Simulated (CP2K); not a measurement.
NbC (Niobocarbide):

```xyz
2
Lattice="3.1601 0.0000 0.0000 1.5801 2.7368 0.0000 1.5801 0.9123 2.5802" Properties=species:S:1:pos:R:3 pbc="T T T"
Nb    0.0000    0.0000    0.0000
C     3.1601    1.8245    1.2901
```

Program: CP2K 2026.2. Alike in all runs: task single point; potentials or basis POTENTIAL_UZH Nb GTH-PBE-q13, C GTH-PBE-q4; TZVP-MOLOPT-PBE-GTH basis; no spin polarisation; cell as given; k mesh 10 × 10 × 10; smearing fermi-dirac 0.05 eV.

Task: Order these runs on this cell by their pressure, lowest first.
A. level revPBE
B. level LDA
C. level PBEsol
D. level HLE16
E. level r2SCAN

Result: D (-52.2 GPa), B (-3.0 GPa), C (-0.4 GPa), E (5.2 GPa), A (7.7 GPa).

Caveats: the potentials were made for another functional, which shifts forces and pressure; the basis of atomic orbitals isn't converged, which shifts pressures, moduli and gaps; the potentials were made for a functional far from this one (some runs); the cell as given lies far from equilibrium (some runs).

Runs at the PBE level aren't shown here.

Wall times with 2 atoms in the input: LDA single point, 71 s; revPBE single point, 73 s; PBEsol single point, 75 s; HLE16 single point, 81 s; r2SCAN single point, 2.7 min. They ran on one thread of Intel Xeon 6975P-C (Granite Rapids). Each time covers all that its run computed. The hosts were shared with other jobs, which can slow a run.
